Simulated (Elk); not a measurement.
**MgS (Niningerite) in Elk: the effect of functional**

The system is MgS (Niningerite).

```
S Mg
1.0
     0.00000    2.60165    2.60165
     2.60165    0.00000    2.60165
     2.60165    2.60165    0.00000
S Mg
1 1
Cartesian
  2.6016 2.6016 2.6016
  0.0000 0.0000 0.0000
```

Alike in all runs:

- Program: Elk 11.2.3 (patched build)
- Task: band structure
- Potentials or basis: APW+lo
- rgkmax: 8
- k mesh: 9 × 9 × 9
- Occupations: fermi-dirac, width 0.05 eV
- Spin: no spin polarisation

```tsv
functional	gap on the mesh (eV)
PBEsol	2.84
LDA	2.69
PBE	2.92
TB-mBJ	?
```

Q: What does the run with functional TB-mBJ give?

A: gap on the mesh 4.13 eV.

Caveats: the mesh misses the band edges, which the band path finds closer together; this is a model potential without an energy functional, so only levels have meaning (some runs).

Time and hardware: 4 timed runs behind this (inputs of 2 atoms) needed 9.7 to 41 s of wall time each, on 2 threads of Arm Neoverse V2. The hosts were shared, so the times are rough.
